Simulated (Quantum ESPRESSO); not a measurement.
# CSO (Cm) in Quantum ESPRESSO: settings compared, part 3 of 3

Quantum ESPRESSO 7.5. Earlier steps stand in the parts before.

### 4 Dielectric tensor, AM05

pw.in

```
&CONTROL
  calculation = 'scf'
  prefix = 'pwscf'
  outdir = './tmp'
  pseudo_dir = './pseudo'
  tprnfor = .true.
  tstress = .true.
  disk_io = 'low'
/
&SYSTEM
  ibrav = 0
  celldm(1) = 8
  nat = 3
  ntyp = 3
  ecutwfc = 45
  ecutrho = 360
  nbnd = 14
  input_dft = 'XC-000I-000I-120L-135L-000I-000I'
  occupations = 'smearing'
  smearing = 'fd'
  degauss = 0.00367493
/
&ELECTRONS
  conv_thr = 6d-10
  electron_maxstep = 120
  mixing_beta = 0.5
/
ATOMIC_SPECIES
S     32.0600 s_pbe_v1.4.uspp.F.UPF
O     15.9990 o_pbe_v1.2.uspp.F.UPF
C     12.0110 c_pbe_v1.2.uspp.F.UPF
CELL_PARAMETERS alat
  0.6143301209915  -0.8569579635264   0.0000000000000
  0.6143301209915   0.8569579635264   0.0000000000000
 -0.2199145155957   0.0000000000000   0.9783166476814
ATOMIC_POSITIONS crystal
S      0.3116820000    0.3116820000    0.9985050000
O      0.7837420000    0.7837420000    0.4364290000
C      0.5803870000    0.5803870000    0.2483450000
K_POINTS automatic
4 4 4 1 1 1
```

scf2.in

```
&CONTROL
  calculation = 'scf'
  prefix = 'pwscf'
  outdir = './tmp'
  pseudo_dir = './pseudo'
  tprnfor = .true.
  tstress = .true.
  disk_io = 'low'
/
&SYSTEM
  ibrav = 0
  celldm(1) = 8
  nat = 3
  ntyp = 3
  ecutwfc = 45
  ecutrho = 360
  nbnd = 14
  input_dft = 'XC-000I-000I-120L-135L-000I-000I'
  occupations = 'fixed'
/
&ELECTRONS
  conv_thr = 1d-13
  electron_maxstep = 120
  mixing_beta = 0.5
  startingpot = 'file'
  startingwfc = 'file'
/
ATOMIC_SPECIES
S     32.0600 s_pbe_v1.4.uspp.F.UPF
O     15.9990 o_pbe_v1.2.uspp.F.UPF
C     12.0110 c_pbe_v1.2.uspp.F.UPF
CELL_PARAMETERS alat
  0.6143301209915  -0.8569579635264   0.0000000000000
  0.6143301209915   0.8569579635264   0.0000000000000
 -0.2199145155957   0.0000000000000   0.9783166476814
ATOMIC_POSITIONS crystal
S      0.3116820000    0.3116820000    0.9985050000
O      0.7837420000    0.7837420000    0.4364290000
C      0.5803870000    0.5803870000    0.2483450000
K_POINTS automatic
4 4 4 1 1 1
```

ph.in

```
dielectric of CSO
&INPUTPH
  prefix = 'pwscf'
  outdir = './tmp'
  tr2_ph = 1d-18
  fildyn = 'dyn'
  niter_ph = 90
  alpha_mix(1) = 0.7
  epsil = .true.
  trans = .false.
  zeu = .true.
/
0.0000000000 0.0000000000 0.0000000000
```

Potentials or basis: GBRV 1.5 PBE.

Command:

```sh
$ OMP_NUM_THREADS=1 pw.x -in pw.in > pw.out
$ OMP_NUM_THREADS=1 pw.x -in scf2.in > scf2.out
$ OMP_NUM_THREADS=1 ph.x -in ph.in > ph.out
```

pw.out:

```text
This program is part of the open-source Quantum ESPRESSO suite
     for quantum simulation of materials; please cite
         "P. Giannozzi et al., J. Phys.:Condens. Matter 21 395502 (2009);
         "P. Giannozzi et al., J. Phys.:Condens. Matter 29 465901 (2017);
         "P. Giannozzi et al., J. Chem. Phys. 152 154105 (2020);
     in publications or presentations arising from this work. More details at

     IMPORTANT: XC functional enforced from input :
     Exchange-correlation= XC-000I-000I-120L-135L-000I-000I
                           (   0   0 120 135   0   0   0)
     Any further DFT definition will be discarded
     Please, verify this is what you really want

     Message from routine setup:
     using ibrav=0 with symmetry is DISCOURAGED, use correct ibrav instead

     G-vector sticks info
     --------------------
     sticks:   dense  smooth     PW     G-vecs:    dense   smooth      PW
     Sum        1929     957    283                60833    21435    3523

     Using Slab Decomposition

     bravais-lattice index     =            0
     lattice parameter (alat)  =       8.0000  a.u.
     unit-cell volume          =     527.4007 (a.u.)^3
     number of atoms/cell      =            3
     number of atomic types    =            3
     number of electrons       =        16.00
     number of Kohn-Sham states=           14
     kinetic-energy cutoff     =      45.0000  Ry
     charge density cutoff     =     360.0000  Ry
     scf convergence threshold =      6.0E-10
     mixing beta               =       0.5000
     number of iterations used =            8  plain     mixing
     Exchange-correlation= XC-000I-000I-120L-135L-000I-000I
                           (   0   0 120 135   0   0   0)

     celldm(1)=   8.000000  celldm(2)=   0.000000  celldm(3)=   0.000000
     celldm(4)=   0.000000  celldm(5)=   0.000000  celldm(6)=   0.000000

     crystal axes: (cart. coord. in units of alat)
               a(1) = (   0.614330  -0.856958   0.000000 )
               a(2) = (   0.614330   0.856958   0.000000 )
               a(3) = (  -0.219915   0.000000   0.978317 )

     reciprocal axes: (cart. coord. in units 2 pi/alat)
               b(1) = (  0.813895 -0.583459  0.182954 )
               b(2) = (  0.813895  0.583459  0.182954 )
               b(3) = ( -0.000000  0.000000  1.022164 )

     PseudoPot. # 1 for S  read from file:
     s_pbe_v1.4.uspp.F.UPF
     Pseudo is Ultrasoft + core correction, Zval =  6.0
     Generated by new atomic code, or converted to UPF format
     Using radial grid of  907 points,  6 beta functions with:
                l(1) =   0
                l(2) =   0
                l(3) =   1
                l(4) =   1
                l(5) =   2
                l(6) =   2
     Q(r) pseudized with  8 coefficients,  rinner =    1.300   1.300   1.300
                                                       1.300   1.300

     PseudoPot. # 2 for O  read from file:
     o_pbe_v1.2.uspp.F.UPF
     Pseudo is Ultrasoft + core correction, Zval =  6.0
     Generated by new atomic code, or converted to UPF format
     Using radial grid of  737 points,  5 beta functions with:
                l(1) =   0
                l(2) =   0
                l(3) =   1
                l(4) =   1
                l(5) =   2
     Q(r) pseudized with  8 coefficients,  rinner =    0.900   0.900   0.900
                                                       0.900   0.900

     PseudoPot. # 3 for C  read from file:
     c_pbe_v1.2.uspp.F.UPF
     Pseudo is Ultrasoft + core correction, Zval =  4.0
     Generated by new atomic code, or converted to UPF format
     Using radial grid of  721 points,  4 beta functions with:
                l(1) =   0
                l(2) =   0
                l(3) =   1
                l(4) =   1
     Q(r) pseudized with  8 coefficients,  rinner =    1.100   1.100   1.100

     atomic species   valence    mass     pseudopotential
     S                 6.00    32.06000     S ( 1.00)
     O                 6.00    15.99900     O ( 1.00)
     C                 4.00    12.01100     C ( 1.00)

      2 Sym. Ops. (no inversion) found

   Cartesian axes

     site n.     atom                  positions (alat units)
         1        S      tau(   1) = (   0.1633655   0.0000000   0.9768541  )
         2        O      tau(   2) = (   0.8669756  -0.0000000   0.4269658  )
         3        C      tau(   3) = (   0.6584838   0.0000000   0.2429600  )

     number of k points=    20  Fermi-Dirac smearing, width (Ry)=  0.0037
                       cart. coord. in units 2pi/alat
        k(    1) = (   0.2034737   0.0000000   0.1735091), wk =   0.0625000
        k(    2) = (   0.2034737   0.0000000   0.4290501), wk =   0.0625000
        k(    3) = (   0.2034737   0.0000000  -0.3375729), wk =   0.0625000
        k(    4) = (   0.2034737   0.0000000  -0.0820319), wk =   0.0625000
        k(    5) = (   0.4069473   0.1458648   0.2192476), wk =   0.1250000
        k(    6) = (   0.4069473   0.1458648   0.4747886), wk =   0.1250000
[... 12 lines left out ...]
        k(   19) = (   0.0000000  -0.4375944   0.1277705), wk =   0.1250000
        k(   20) = (   0.0000000  -0.4375944   0.3833115), wk =   0.1250000

     Dense  grid:    60833 G-vectors     FFT dimensions: (  54,  54,  50)

     Smooth grid:    21435 G-vectors     FFT dimensions: (  40,  40,  36)

     WARNING: libxc functional with ID  120 depends
      on external parameters: check the user_guide of
      QE if you need to modify them or to check their
      default values.

     WARNING: libxc functional with ID  135 depends
      on external parameters: check the user_guide of
      QE if you need to modify them or to check their
      default values.

     Initial potential from superposition of free atoms

     starting charge      15.9999, renormalised to      16.0000
     Starting wfcs are   12 randomized atomic wfcs +    2 random wfcs

     Self-consistent Calculation

     iteration #  1     ecut=    45.00 Ry     beta= 0.50
     Davidson diagonalization with overlap
     ethr =  1.00E-02,  avg # of iterations =  6.8

     total energy              =     -67.43538550 Ry
     estimated scf accuracy    <       0.27122404 Ry

     iteration #  2     ecut=    45.00 Ry     beta= 0.50
     Davidson diagonalization with overlap
     ethr =  1.70E-03,  avg # of iterations =  2.1
[... 50 lines left out ...]
     total energy              =     -67.52018479 Ry
     estimated scf accuracy    <          8.2E-10 Ry

     iteration # 10     ecut=    45.00 Ry     beta= 0.50
     Davidson diagonalization with overlap
     ethr =  5.15E-12,  avg # of iterations =  2.6

     End of self-consistent calculation

          k = 0.2035 0.0000 0.1735 (  2688 PWs)   bands (ev):

   -22.8773 -15.1604  -7.9266  -6.2968  -6.0445  -6.0309  -2.0005  -1.9849
     3.4234   3.4849   4.7682   6.7952   8.8138   9.0269

          k = 0.2035 0.0000 0.4291 (  2678 PWs)   bands (ev):

   -22.8713 -15.1349  -7.9144  -6.4293  -6.1697  -6.0348  -2.0999  -1.9055
     3.4041   3.6788   6.0726   6.4639   8.1403   8.3348
[... 23 lines left out ...]
   -22.8689 -15.1024  -8.2192  -6.3535  -6.0953  -5.9428  -2.0531  -1.9003
     3.2966   3.4211   5.4845   6.9576   8.3685   9.5484

          k = 0.4069 0.1459-0.0363 (  2688 PWs)   bands (ev):

   -22.8738 -15.1476  -7.9047  -6.4157  -6.1052  -6.0177  -2.1869  -1.8698
     3.3103   3.6314   5.9778   6.6413   8.1618   8.8947

          k =-0.2035-0.2917 0.0820 (  2701 PWs)   bands (ev):

   -22.8752 -15.1270  -8.2336  -6.2205  -6.0381  -5.8535  -2.0628  -1.9044
     3.1630   3.2803   5.3177   6.6375   8.3908   9.4921

          k =-0.2035-0.2917 0.3376 (  2677 PWs)   bands (ev):

   -22.8695 -15.1000  -8.2405  -6.3170  -6.1060  -5.8998  -2.0698  -1.9808
     3.2654   3.4796   5.4378   6.8632   8.6050   9.4028

          k =-0.2035-0.2917-0.4291 (  2680 PWs)   bands (ev):

   -22.8688 -15.1182  -7.9309  -6.3782  -6.2617  -6.0653  -2.1388  -2.0435
     3.5123   3.7550   6.0824   6.9918   7.6341   9.1193

          k =-0.2035-0.2917-0.1735 (  2703 PWs)   bands (ev):

   -22.8744 -15.1448  -7.9300  -6.3574  -6.1057  -6.0240  -2.1698  -1.9374
     3.3897   3.5949   5.7586   6.6722   8.0517   9.1674

          k = 0.0000-0.1459 0.1278 (  2691 PWs)   bands (ev):

   -22.8790 -15.1391  -8.2539  -6.0659  -6.0008  -5.8374  -2.0563  -1.9236
     3.1514   3.2861   4.4864   6.5848   9.1781   9.6885

          k = 0.0000-0.1459 0.3833 (  2691 PWs)   bands (ev):
[... 26 lines left out ...]
   -22.8730 -15.1081  -8.2511  -6.3063  -6.0157  -5.8741  -2.0796  -2.0321
     3.2510   3.4055   5.3709   7.0862   8.2561   9.7437

          k = 0.0000-0.4376 0.3833 (  2699 PWs)   bands (ev):

   -22.8668 -15.0990  -7.9756  -6.3562  -6.2232  -6.1118  -2.2947  -2.1790
     3.6599   3.8289   5.9483   7.2642   8.3437   8.9606

     the Fermi energy is     1.8380 ev

!    total energy              =     -67.52018479 Ry
     estimated scf accuracy    <          1.1E-10 Ry
     smearing contrib. (-TS)   =      -0.00000000 Ry
     internal energy E=F+TS    =     -67.52018479 Ry

     The total energy is F=E-TS. E is the sum of the following terms:
     one-electron contribution =     -44.39884467 Ry
     hartree contribution      =      26.83373207 Ry
     xc contribution           =     -18.72680088 Ry
     ewald contribution        =     -31.22827131 Ry

     convergence has been achieved in  10 iterations

     Forces acting on atoms (cartesian axes, Ry/au):

     atom    1 type  1   force =    -0.00232543   -0.00000000   -0.00219610
     atom    2 type  2   force =    -0.01038770   -0.00000000   -0.00859572
     atom    3 type  3   force =     0.01271314    0.00000000    0.01079182

     Total force =     0.021682     Total SCF correction =     0.000015

     Computing stress (Cartesian axis) and pressure

          total   stress  (Ry/bohr**3)                   (kbar)     P=        3.03
   0.00002576   0.00000000  -0.00001819            3.79        0.00       -2.68
   0.00000000   0.00001740   0.00000000            0.00        2.56        0.00
  -0.00001819   0.00000000   0.00001863           -2.68        0.00        2.74

=------------------------------------------------------------------------------=
   JOB DONE.
=------------------------------------------------------------------------------=
```

It took 2 min on 1 thread of Intel Xeon 6975P-C (Granite Rapids), shared host; peak memory 0.26 GiB.

What came out:

```
Free energy                             : -918.6589 eV
Pressure                                : 0.3 GPa
Largest force                           : 0.429 eV/Å
Electronic dielectric tensor (diagonal) : 2.37, 1.81, 2.26
Born charges (mean of the diagonal)     : S -0.28; O -0.89; C +1.17 e
```

Forces on the atoms (eV/Å):
```
S   -0.060  0.000 -0.057
O   -0.267  0.000 -0.221
C    0.327  0.000  0.277
```

Levels at points of the mesh, in eV from the valence-band top:
```tsv
k point	band 4	band 5	band 6	band 7	band 8	band 9	band 10	band 11	band 12	band 13
(0.12, 0.12, 0.12)	-4.45	-4.20	-4.18	-0.15	-0.14	5.27	5.33	6.62	8.64	10.66
```

Electronic dielectric tensor:
```
2.37 0.00 0.47
0.00 1.81 0.00
0.47 0.00 2.26
```

Born effective charge tensors (e):
atom 1, S
```
-0.50  0.00 -0.53
 0.00  0.04  0.00
-0.51  0.00 -0.40
```
atom 2, O
```
-1.38  0.00 -1.06
 0.00 -0.16  0.00
-1.06  0.00 -1.12
```
atom 3, C
```
1.88 0.00 1.59
0.00 0.11 0.00
1.56 0.00 1.52
```

Caveat: the potentials were made for another functional, which shifts forces and pressure.

### 5 Summary

| level | pressure (GPa) | largest force (eV/Å) |
| --- | --- | --- |
| WC | 0.0 | 0.57 |
| BLYP | 0.9 | 0.72 |
| AM05 | 0.3 | 0.43 |

Alike in all rows: task dielectric tensor; potentials or basis GBRV 1.5 PBE; no spin polarisation; cell as given; k mesh 4 × 4 × 4, shifted; cutoff (eV) 612; smearing fermi-dirac 0.05 eV.

The pressure there spans 0.0 GPa (WC) to 0.9 GPa (BLYP); a positive pressure means that this level wants a larger cell, a negative one a smaller.

Caveats: the potentials were made for another functional, which shifts forces and pressure.

Total energies depend on the potentials used, so only differences within one code and one set of settings carry meaning.
